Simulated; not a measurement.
**BeTe: energy along a strain**

BeTe, F-43m, a = 5.540 Å (as given, not relaxed at this level: 4.2 GPa). The program: r2SCAN, PAW, 500 eV, Γ-centred 8×8×8 mesh on 2 atoms, Gaussian smearing 0.05 eV; no spin polarisation. Cell vectors (Å): 0.000 2.770 2.770; 2.770 0.000 2.770; 2.770 2.770 0.000. The cell is strained by x per cent times the pattern (0 0 0 0 1 0) in the order xx yy zz yz xz xy (engineering shears), with fractional coordinates held. y is the free energy over the start, V0 = 21.254 Å³/atom. Symmetry makes y even in x.

| x (%) | y (meV/atom) |
| --- | --- |
| -2.00 | 2.04 |
| -1.00 | 0.51 |
| 0.00 | 0.00 |
| 0.50 | ? |
| 1.50 | 1.15 |
| 1.75 | 1.56 |

Question: Fit y = c2 x² + c4 x⁴ to the other rows, get the stiffness along the pattern, and predict the missing energy.

Answer: Least squares on the rows shown. y = 0.5108 x² − 0.0002365 x⁴. The clamped-ion stiffness p·C·p = 2 × 5.108 eV × 160.2 / 21.254 Å³ = 77 GPa, which is C55 in these axes (C44 of the cubic crystal) (second derivative at the start, which stands under stress). At x = 0.50 the fit asked for gives 0.13 meV/atom. The run gave 0.13 meV/atom, the same to the digits shown.

Timing: 5 of the runs behind this (r2SCAN single point; inputs of 2 atoms) needed 2.4 to 8.2 s of wall time each (median 6.2 s), on one thread (processor not recorded). The program was a development build.
